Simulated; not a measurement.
Rough cost of magnetic runs on GdP (Fm-3m), 2 threads of Arm Neoverse N1, on a shared host.

```yaml
crystal:
  lattice:
    - [0.00000, 2.86994, 2.86994]
    - [-2.86994, 2.86994, 0.00000]
    - [-2.86994, -2.86994, 5.73988]
  atoms:
    - { symbol: Gd, position: [0.00000, 0.00000, 0.00000] }
    - { symbol: Gd, position: [0.00000, 0.50000, 0.50000] }
    - { symbol: P, position: [0.50000, 0.25000, 0.75000] }
    - { symbol: P, position: [0.50000, 0.75000, 0.25000] }
```

```csv
run,"functional, mesh",k points solved,bands,iterations,wall time (s),peak memory (GiB)
PAW: no spin polarisation,"PBE, 8×8×8",65,35,45,250,0.75
LAPW: parallel moments,"PBE, 8×8×8",65,65,11,140,1.1
LAPW: start Gd1↑ Gd2↓,"PBE, 8×8×8",65,65,11,81,1.1
PAW: start Gd1↑ Gd2↓,"PBE, 8×8×8",65,36,10,24,0.6
PAW: parallel moments,"PBE, 8×8×8",65,36,11,40,0.63
```

Runs with the default search for lower states can spend part of their time in further cycles.

The program warned that a lower magnetic state may exist. Without U a semilocal functional puts the f levels too near the Fermi level, which can change moments and the order of magnetic states; site and cell moments are spin moments. Spin–orbit coupling is left out although heavy atoms are present. With open f shells a run can end in a state that isn't the lowest. The state reached may lie above the lowest one, so it isn't offered as the ground state.
